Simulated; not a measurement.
Runs of the program on NaCrO2. The structure is trigonal, space group R-3m (No. 166). Conventional cell: a = 2.991 Å, b = 2.991 Å, c = 15.762 Å, α = 90.00°, β = 90.00°, γ = 120.00°. Cr (site symmetry -3m) is surrounded by 6 O at 2.02 Å. Na (site symmetry -3m) is surrounded by 6 O at 2.34 Å. O (site symmetry 3m) is surrounded by 3 Cr at 2.02 Å. The cell is a database's computed one.

| task | level | cutoff (eV) | points for each segment of the path | gap on the mesh (eV) | pressure (GPa) | moment (μB) | V0 of scaled cells (Å³/atom) | B0 (GPa) | largest force (eV/Å) |
| --- | --- | --- | --- | --- | --- | --- | --- | --- | --- |
| equation of state | LDA | 420 | - | - | - | - | 9.68 | 189 | - |
| band structure | LDA | 420 | 14 | 0.86 | -8.4 | 3.00 | - | - | 0.54 |
| equation of state | PBEsol | 420 | - | - | - | - | (b) | 170 | - |
| band structure | PBEsol | 420 | 14 | (c) | -1.9 | 3.00 | - | - | (a) |
| band structure | r2SCAN | 500 | 14 | 2.47 | -0.2 | 3.00 | - | - | (d) |

Alike in all rows: potentials or basis built-in PAW; spin collinear, ferromagnetic start; cell as given; k mesh 10 × 10 × 10; smearing fermi-dirac 0.05 eV.

Estimate the missing entries.

(a) 0.33; (b) 10.06; (c) 1.18; (d) 0.09.

Caveats: a cell with one magnetic atom can't hold antiferromagnetic order, which such compounds often take (some runs); the PAW data sets come from PBE, with cores solved anew for the run's functional, which leaves a small shift of forces and pressure (some runs); the cell was scaled at fixed shape and fractional positions, which overstates the stiffness of a crystal with free parameters, most of all of layers and chains (some runs); the magnetic or orbital state may not be the lowest (some runs).

Wall-clock times with 4 atoms in the input: PBEsol band structure, 12 s; LDA band structure, 17 s; r2SCAN band structure, 29 s; LDA equation of state, 61 s; PBEsol equation of state, 72 s. They ran on 2 threads of Intel Xeon at 2.7 GHz. This isn't a like-for-like benchmark. The hosts were shared, and the program was a development build.
